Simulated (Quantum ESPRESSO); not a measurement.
Runs of Quantum ESPRESSO 7.5 on HfS2. The structure is trigonal, space group P-3m1 (No. 164). Conventional cell: a = 3.640 Å, b = 3.640 Å, c = 6.056 Å, α = 90.00°, β = 90.00°, γ = 120.00°. Around Hf (site symmetry -3m) lie 6 S at 2.54 Å. S (site symmetry 3m) has 3 Hf at 2.54 Å as nearest neighbours. The cell is a database's computed one.

```tsv
task	level	cell	most ionic steps	forc conv thr	etot conv thr	ion dynamics	cell dynamics	gap on the mesh (eV)	pressure (GPa)
band structure	WC	as given	-	-	-	-	-	1.14	-1.0
relaxation of cell and atoms	PW91	relaxed to 0.3 kbar	40	0.0004 Ry/bohr	1e-05 Ry	bfgs	bfgs	1.27	0.0
relaxation of cell and atoms	WC	relaxed to 0.3 kbar	40	0.0004 Ry/bohr	1e-05 Ry	bfgs	bfgs	(b)	0.0
relaxation of cell and atoms	BLYP+D3(BJ)	relaxed to 0.3 kbar	40	0.0004 Ry/bohr	1e-05 Ry	bfgs	bfgs	0.79	0.0
relaxation of cell and atoms	BP86	relaxed to 0.3 kbar	40	0.0004 Ry/bohr	1e-05 Ry	bfgs	bfgs	(a)	0.0
```

Alike in all rows: potentials or basis PseudoDojo 0.4.1 SR PBE standard; no spin polarisation; k mesh 8 × 8 × 5; cutoff (eV) 789; smearing fermi-dirac 0.05 eV.

Estimate the missing entries.

(a) 1.30; (b) 0.99.

Caveats: the potentials were made for another functional, which shifts forces and pressure; spin-orbit coupling is left out, which moves the levels of the heavy elements; an odd mesh through Γ misses points on the zone boundary, where band edges often lie (some runs); this functional lacks dispersion, which binds the layers, so the pressure and a relaxed spacing across them are unreliable (some runs); some levels on the path didn't converge (some runs).

A k mesh can miss the band edges, and the runs leave out spin-orbit coupling on Hf.

Wall times with 3 atoms in the input: WC band structure, 47 s; BLYP+D3(BJ) cell relaxation, 3.8 min; BP86 cell relaxation, 4.7 min; PW91 cell relaxation, 5.1 min; WC cell relaxation, 5.7 min. They ran on one thread of Intel Xeon 6985P-C (Granite Rapids). Launch command of the longest: `OMP_NUM_THREADS=1 pw.x -in pw.in > pw.out`. Each time covers all that its run computed. The hosts were shared, so the times are rough.
